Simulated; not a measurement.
**A trial form of ZrS3**

Theory: DFT PBE, scalar-relativistic, plane waves, PAW. Cutoff 420 eV, Gaussian smearing, Γ-centred meshes. Cell and atoms relax first on a coarse mesh and then on a finer one. In between, the cell is made exact in the group found at 0.06 Å. In metals the finer mesh still leaves noise of several meV/atom or more. The steps can't lower the symmetry of their start. No spin polarisation in the relaxation; trial moments died out in a coarse test.

A trial structure of ZrS3 was built thus: random cell by space group and Wyckoff sites (Cm, No. 8). The dimensions are guesses.

```
Zr S
1.0
     5.01398   -2.22789    0.00000
     5.01398    2.22789    0.00000
    -1.27858    0.00000    4.06554
Zr S
1 3
Direct
  0.68760 0.68760 0.90857
  0.19045 0.75618 0.64342
  0.75618 0.19045 0.64342
  0.96025 0.96025 0.17980
```

Energies over the elements count from the elements' standard structures at the same level, with no fitted energy shifts.

Problem. Describe the relaxed structure.

Solution. The symmetry stays Cm (No. 8). The volume per atom grows by 11.4 %, from 22.7 to 25.3 Å³. The shortest distance goes from 1.94 Å (S–S) to 2.25 Å (S–S). The energy falls by about 1.7 eV/atom (the start's value is from the coarse mesh). The end is written in a standard setting, so origin, axes and order of atoms can differ from the start's. Conventional cell: a = 5.967 Å, b = 4.633 Å, c = 7.373 Å, β = 96.9°. Zr is surrounded by 7 S at 2.61–2.71 Å; S on a site of symmetry 1 is surrounded by 2 S at 2.25–2.38 Å and 2 Zr at 2.61–2.64 Å; around S on a site of symmetry m lie 3 Zr at 2.64–2.71 Å.

Space group Cm (No. 8). a = 5.967 Å, b = 4.633 Å, c = 7.373 Å, α = 90.00°, β = 96.86°, γ = 90.00°
```csv
atom,site,symmetry,x,y,z
Zr,2a,m,0.6831,0.0000,0.9288
S,4b,1,0.3974,0.2430,0.6799
S,2a,m,0.1166,0.0000,0.0866
```

Problem. Give its energy and gap.

Solution. The formation energy is −0.93 eV/atom. The gap on the 12×12×8 mesh of the 4-atom cell is 0 eV (a metal).

The last run used Gaussian smearing of 0.10 eV. Weakly bound directions are ill-defined at this level, which has no dispersion term. The reference form of S is held partly by dispersion forces, which this level lacks. Symmetry constrained the relaxation, so the result can be a saddle point. In all, the 4 runs took 33 min on 1 thread of Intel(R) Xeon(R) Processor @ 2.50GHz (Skylake/Cascade Lake), on a shared host. Another cell of ZrS3 relaxed alike, in P2_1/m (a Materials Project cell), lies 0.31 eV/atom lower, so this cell isn't the stable form at this level.
